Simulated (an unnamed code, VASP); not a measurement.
**One calculation of AlPt, two programs**

```xyz
2
Lattice="3.0498 0.0000 0.0000 0.0000 3.0498 0.0000 0.0000 0.0000 3.0498" Properties=species:S:1:pos:R:3 pbc="T T T"
Pt    1.5249    1.5249    1.5249
Al    0.0000    0.0000    0.0000
```

Change from the starting cell: volume scaled by 0.96.

Alike in both runs: task single point; functional PBE; k mesh 9 × 9 × 9; occupations fermi-dirac, width 0.05 eV; no spin polarisation.

|  | VASP | unnamed code |
| --- | --- | --- |
| version | VASP 6.6.1 | unnamed code |
| potentials or method | VASP PAW PBE potentials, release 64 (Pt, Al) | unnamed-code PAW |
| plane-wave cutoff (eV) | 520 | 420 |
| valence electrons in the cell | 13 | 21 |

VASP gave:

* gap on the k mesh at the Fermi level (eV): none
* pressure (GPa): 7.9

Which values does the unnamed code return?

gap on the k mesh at the Fermi level (eV): none; pressure (GPa): 8.0.

A gap of «none» marks a metal or a gap that the smearing closes. The two sets of potentials don't hold the same shells in valence.

Spin-orbit coupling is left out, which matters for the levels of Pt.

How long it took:

|  | VASP | unnamed code |
| --- | --- | --- |
| wall time | not given | 1.1 s |
| run on | 1 core | 2 threads |
| processor | AMD EPYC 9R45 (Zen 5) | Intel Xeon at 2.7 GHz |
| launch command | `mpirun -np 1 vasp_std > vasp.out` | `dft run input.yaml --threads 2 --pin off --max-ram 5120MiB --backend cpu --events-out ev --progress --plain --runs-dir out` |

Each time is that of a single run on a shared host, so it is rough. A run may also have computed things that aren't shown. The unnamed code was a development build.
